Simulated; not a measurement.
Migration of F in ZnS

Computed with an electronic-structure code, DFT PBE, scalar-relativistic, plane waves, PAW. Settings: 420 eV cutoff, 2×2×2 k-mesh, Gaussian smearing of 0.02 eV, no spin polarisation.

Host crystal, relaxed:

```xyz
4
Lattice="3.8441 0.0000 0.0000 -1.9220 3.3291 0.0000 0.0000 0.0000 6.3046" Properties=species:S:1:pos:R:3 pbc="T T T"
Zn    0.0000    2.2194    0.0017
Zn    1.9220    1.1097    3.1540
S     0.0000    2.2194    2.3626
S     1.9220    1.1097    5.5149
```

In a supercell of 12 host sites with charge -1, interstitial F hops to an equivalent place, moving 3.15 Å between the relaxed ends. Climbing-image nudged elastic band at fixed cell with images 0 (start) to 6 (end), the path measured over all atoms, converged to 0.05 eV/Å; the order of the saddle wasn't checked, and the small cell leaves errors of about a tenth of an eV.

Supercell rows in host cell vectors: 0 0 -1; -1 -2 0; -1 1 0. F was set at (0.000, 0.000, 0.179) of the host cell.

At the relaxed start F has 3 Zn at 2.16 Å, 3 S at 2.80 Å.

Task: How high is the barrier, and where does the atom pass?

Result: 0.90 eV at image 3, where F has 3 Zn at 2.15 Å, 3 S at 2.56 Å.

Cost: 1 run of about 4.5 core-minutes, on Intel Xeon Platinum 8259CL (Skylake/Cascade Lake) (shared hosts).